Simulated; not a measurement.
**MoSe2 (P6_3/mmc): surface slab**

A script is to give a surface slab; the system is MoSe2 (P6_3/mmc).

The COD entry's cell or inner coordinates are ideal or old and differ from later refinements, so a difference from it is no clean test against experiment.

Program: an electronic-structure code through its Python package. Level of theory: DFT LDA, plane waves, PAW. These are calculated values, not measurements.

## (1) The structure

The structure is hexagonal, space group P6_3/mmc (No. 194). The conventional cell has a = 3.288 Å, b = 3.288 Å, c = 12.900 Å, α = 90.00°, β = 90.00°, γ = 120.00°. Around Mo (site symmetry -6m2) lie 6 Se at 2.49 Å. Se (site symmetry 3m) is surrounded by 3 Mo at 2.49 Å.

mose2.cif, read by the script:

```cif
data_MoSe2
_cell_length_a 3.288000
_cell_length_b 3.288000
_cell_length_c 12.900000
_cell_angle_alpha 90.00000
_cell_angle_beta 90.00000
_cell_angle_gamma 120.00000
_symmetry_space_group_name_H-M 'P 1'
_symmetry_Int_Tables_number 1
loop_
_symmetry_equiv_pos_as_xyz
'x, y, z'
loop_
_atom_site_label
_atom_site_type_symbol
_atom_site_fract_x
_atom_site_fract_y
_atom_site_fract_z
Mo1 Mo    0.333333    0.666667    0.250000
Mo2 Mo    0.666667    0.333333    0.750000
Se3 Se    0.333333    0.666667    0.625000
Se4 Se    0.666667    0.333333    0.125000
Se5 Se    0.333333    0.666667    0.875000
Se6 Se    0.666667    0.333333    0.375000
```

## (2) The code

Input file mose2_slab.py:

```python
"""Cutting and solving a surface of MoSe2."""

import warnings

import dft as az
from ase.build import surface
from ase.io import read
import numpy as np

warnings.simplefilter("ignore", az.DeckWarning)

atoms = read("mose2.cif")
# Miller indices count the vectors of the cell as typed
slab = surface(atoms, (0, 0, 1), 2, vacuum=7.0)
slab.pbc = True

print(slab.get_chemical_formula(), "area {:.3f} A^2, cell height {:.2f} A".format(np.linalg.norm(np.cross(slab.cell[0], slab.cell[1])), slab.cell[2, 2]))


def common(structure):
    return (
        az.Crystal.from_ase(structure).calculation()
        .functional("lda")
        .basis(16 * az.Ha)
        .accuracy("medium")  # preset for grids and thresholds
        .occupations(az.OccupationsMethod.FERMI_DIRAC, width=0.3)  # the run then minimises F = E - TS
        .mixing("msr1", ndim=6, beta=0.2)
        .scf(tolerance=1e-08, max_iterations=60)
    )


calculation = (
    common(slab)
    .kpoints(7, 7, 1)
    .electric_field(axis=3, dipole_correction=True)
    .potential()  # keep the local potentials
    .forces()
)
out = calculation.run(threads=1, pin="off")
report = out.report

print(f"slab free energy {report['free_energy_ev']:.4f} eV, Fermi level {report['fermi_energy_ev']:.3f} eV")
face = report["work_function"]
print("work function (eV), upper and lower face:", *(round(face[k], 3) for k in ("phi_plus_ev", "phi_minus_ev") if face.get(k) is not None))
print(f"dipole {face['dipole_moment_e_ang']:+.4f} e A")

# two faces, so half the excess energy for each
bulk = common(atoms).kpoints(9, 9, 2).run(threads=1, pin="off").report
excess = report["free_energy_ev"] - bulk["free_energy_ev"] * len(slab) / len(atoms)
area = np.linalg.norm(np.cross(slab.cell[0], slab.cell[1]))
print(f"mean surface energy {excess / (2 * area) * 16.02177:.3f} J/m^2 ({1000 * excess / (2 * area):.1f} meV/A^2)")

v = out.potential()
profile = (v.v_es_ev + (0 if v.v_field_ev is None else v.v_field_ev)).mean(axis=(0, 1))
height = out.lattice.cell_ang[2][2]
print("z (A)   planar potential less the Fermi level (eV)")
for i in range(0, len(profile), max(len(profile) // 24, 1)):
    print(f"{i * height / len(profile):6.2f} {profile[i] - report['fermi_energy_ev']:9.3f}")
```

## (3) Running it

Launch:

```bash
$ python mose2_slab.py
```

Output, shortened:

```text
Mo4Se8 area 9.363 A^2, cell height 36.58 A
[...]
slab free energy -62446.1302 eV, Fermi level 7.344 eV
work function (eV), upper and lower face: 4.938 4.938
dipole +0.0000 e A
mean surface energy 0.112 J/m^2 (7.0 meV/A^2)
z (A)   planar potential less the Fermi level (eV)
  0.00     4.938
  1.46     4.938
  2.93     4.937
  4.39     4.914
  5.85     3.146
  7.32    -5.834
  8.78   -16.816
 10.24    -5.336
 11.70     4.080
 13.17    -4.791
 14.63   -12.734
 16.09    -6.329
 17.56     0.705
 19.02     0.705
 20.48    -6.329
 21.95   -12.734
 23.41    -4.791
 24.87     4.080
 26.33    -5.336
 27.80   -16.816
 29.26    -5.834
 30.72     3.146
 32.19     4.914
 33.65     4.937
 35.11     4.938
```

(Warnings from the package without file and line, shortened.)

Run time: 71 s. Hardware: 1 thread of Arm Neoverse V1, shared host; peak memory 0.82 GiB.

## (4) The engine's runs

From the records of these 2 runs:

```csv
run,system,space group,k mesh,efield.axis,efield.dipole_correction,energy from run 2 (meV/atom),SCF cycles,CPU time (s)
1,MoSe2 (12 atoms),P-3m1,"[7, 7, 1]",3,yes,10.89,11,63
2,MoSe2 (6 atoms),P6_3/mmc,"[9, 9, 2]",not set,not set,0.00,8,6.8
```

Energies are free energies F = E - TS of the smeared occupations. 

## (5) Potential across the slab (run 1)

```csv
z (Å),potential (eV)
0.0,12.28
0.9,12.28
1.8,12.28
2.5,12.28
3.4,12.28
4.2,12.27
5.1,12.08
6.0,9.45
6.7,2.53
7.6,0.99
8.5,-9.80
9.4,-0.25
10.1,1.79
11.0,6.18
11.9,11.50
12.7,5.83
13.6,1.75
14.3,-0.51
15.2,-9.60
16.1,1.02
17.0,2.59
17.8,10.58
18.6,11.12
19.5,3.21
20.3,1.28
21.2,-7.75
22.1,-2.61
22.8,1.51
23.7,4.17
24.6,11.39
25.5,8.22
26.3,2.01
27.1,0.65
27.9,-10.28
28.8,0.51
29.7,2.19
30.4,7.71
31.3,11.97
32.2,12.26
33.1,12.28
33.9,12.28
34.7,12.28
35.6,12.28
36.4,12.28
```

The table samples the curve, which swings with the atomic planes.

Vacuum levels 12.282 and 12.282 eV, Fermi level 7.344 eV.

## (6) Outcome

```
                                                 quantity           value
                                      mean surface energy      0.112 J/m²
                                            runs compared               2
vacuum level less Fermi level, upper / lower face (run 1)  4.94 / 4.94 eV
```

Miller indices refer to the cell that the script starts from. The surface energy is the mean of both faces of a thin slab, not converged with thickness, and the slab isn't relaxed, which would lower it. Both runs converged, in 8 to 11 cycles. Both faces give the same value. The slab has a gap of 1.08 eV on its mesh, so the Fermi level is set by the occupations and this is no metal's work function. Caveats:
- The density doesn't vanish in the vacuum (a short gap or a low cutoff), which blurs the vacuum level.
- The smearing is wide enough that free energy and stress hold a thermal part of the electrons.
- Of the deposited cell: the entry's cell lengths or inner coordinates differ somewhat from later room-temperature determinations.
- In a slab with a gap the Fermi level, and so this work function, hangs on the smearing.
- The slab is thin and cut from the structure as given; a cut can leave two unlike or polar faces, and the surface energy is then their mean. Miller indices refer to the vectors of the cell as typed, and the lattice isn't relaxed for this functional, so relaxation and surface energy can hold strain.
- The script silences the program's warnings, which a real study should read.
